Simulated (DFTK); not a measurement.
# AgI under changes of volume

One of the cells (33.902 Å³/atom); the others are scaled copies at fixed shape and fractional positions:

```
I Ag
1.0
     0.00000    3.23650    3.23650
     3.23650    0.00000    3.23650
     3.23650    3.23650    0.00000
I Ag
1 1
Direct
  0.75000 0.75000 0.75000
  0.00000 0.00000 0.00000
```

Measurements of this composition are mostly on another form, of space group No. 229.

- Program: DFTK 0.8.2
- Functional: PBE
- Potentials or basis: dojo.nc.sr.pbe.v0_4_1.standard.upf (PBE)
- Cutoff: 1116 eV
- k mesh: 7 × 7 × 7
- Occupations: fermi-dirac, width 0.05 eV
- Spin: no spin polarisation

| volume (Å³/atom) | energy over the lowest point (meV/atom) | pressure (GPa) |
| --- | --- | --- |
| 31.868 | ? | ? |
| 32.546 | 43.13 | 4.0 |
| 33.224 | 28.01 | 3.1 |
| 33.902 | 16.53 | 2.3 |
| 34.580 | 8.27 | 1.5 |
| 35.258 | 2.87 | 0.9 |
| 35.936 | 0.00 | 0.4 |

What does the run at 31.868 Å³/atom give?

Energy over the lowest point 62.36 meV/atom; pressure 5.0 GPa.

Worked out: A Birch-Murnaghan fit of order 3 (a polynomial in V^(-2/3)) to the other rows has its minimum at 36.48 Å³/atom, just outside them, with B0 = V·E''(V) = 26 GPa and B' = 5.5. It gives 62.36 meV/atom at 31.868 Å³/atom, against the run's 62.36, and -dE/dV = 5.1 GPa, against 5.0.

Energies are extrapolated to zero smearing.

Caveats: the minimum lies near or beyond the end of the volumes run.

Cost: 7 timed runs behind this (PBE single point; inputs of 2 atoms) took 89 s to 1.9 min of wall time each (median 95 s), on one thread of Intel Xeon Platinum 8488C (Sapphire Rapids). Launch command: `julia --threads=1 run.jl`. The hosts were shared with other jobs, which can slow a run.
